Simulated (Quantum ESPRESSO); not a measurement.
Crystal: LaMg.

```
CELL_PARAMETERS angstrom
3.96500 0.00000 0.00000
0.00000 3.96500 0.00000
0.00000 0.00000 3.96500
ATOMIC_POSITIONS crystal
La 0.50000 0.50000 0.50000
Mg 0.00000 0.00000 0.00000
```

* Program: Quantum ESPRESSO 7.5
* Task: single point
* Functional: PBE
* Potentials or basis: SSSP 1.3 efficiency PBE
* Cutoff: 748 eV
* Density cutoff: 5987 eV
* k mesh: 7 × 7 × 7
* Occupations: fermi-dirac, width 0.05 eV
* Spin: no spin polarisation

On this cell: pressure 0.3 GPa; largest force zero by symmetry; band gap on the k mesh none (metal or under the smearing width).

The same run follows on a disturbed copy (atoms moved at random, drawn with an rms of 0.05 Å):

```
CELL_PARAMETERS angstrom
3.96500 0.00000 0.00000
0.00000 3.96500 0.00000
0.00000 0.00000 3.96500
ATOMIC_POSITIONS crystal
La 0.50984 0.48772 0.51281
Mg 0.00211 0.00095 0.01479
```

Question: What does the disturbed cell give?

Answer: The energy (extrapolated to zero smearing) moves by +2.8 meV/atom; pressure 0.3 GPa; largest force 0.179 eV/Å; band gap on the k mesh none (metal or under the smearing width).

Forces on the atoms (eV/Å):
```
La  -0.090  0.153  0.023
Mg   0.090 -0.153 -0.023
```

Of two timed runs behind this (PBE single point; inputs of 2 atoms), the shorter took 88 s of wall time and the longer 3.8 min, on one thread of Arm Neoverse V1. Launch command of the longer: `OMP_NUM_THREADS=1 pw.x -in pw.in > pw.out`. The hosts were shared with other jobs, which can slow a run.
